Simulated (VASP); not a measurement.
**TiPbO3: equation of state with BLYP**

The system is TiPbO3.

```
CELL_PARAMETERS angstrom
3.96905 0.00000 0.00000
0.00000 3.96905 0.00000
0.00000 0.00000 3.96905
ATOMIC_POSITIONS crystal
Pb 0.00000 0.00000 0.00000
Ti 0.50000 0.50000 0.50000
O 0.00000 0.50000 0.50000
O 0.50000 0.50000 0.00000
O 0.50000 0.00000 0.50000
```

Measurements of this composition are mostly on another form, of space group No. 99.

* Program: VASP 6.6.1
* Task: equation of state
* Functional: BLYP
* Potentials or basis: VASP PAW PBE potentials, release 64 (Pb, Ti, O)
* Cutoff: 500 eV
* k mesh: 7 × 7 × 7
* Occupations: methfessel-paxton, width 0.2 eV
* Spin: no spin polarisation
* Further INCAR settings: ALGO = Fast; EDIFF = 1.00e-06

```
Equilibrium volume                      : 12.90 Å³/atom
Bulk modulus                            : 163 GPa
Pressure derivative of the bulk modulus : 5.3
```

Energy against volume, from the lowest point:
| volume (Å³/atom) | energy (meV/atom) |
| --- | --- |
| 11.755 | 62.06 |
| 12.005 | 36.12 |
| 12.255 | 17.63 |
| 12.505 | 6.05 |
| 12.755 | 0.42 |
| 13.005 | 0.00 |
| 13.255 | 4.30 |

Wall time 5 min on 1 thread of Intel(R) Xeon(R) Platinum 8488C (Sapphire Rapids) (shared host), peak memory 0.18 GiB.

Caveat: the PAW data sets were made with another functional, which shifts forces and pressure a little. The run has no spin-orbit coupling, so splittings on Pb are missing.
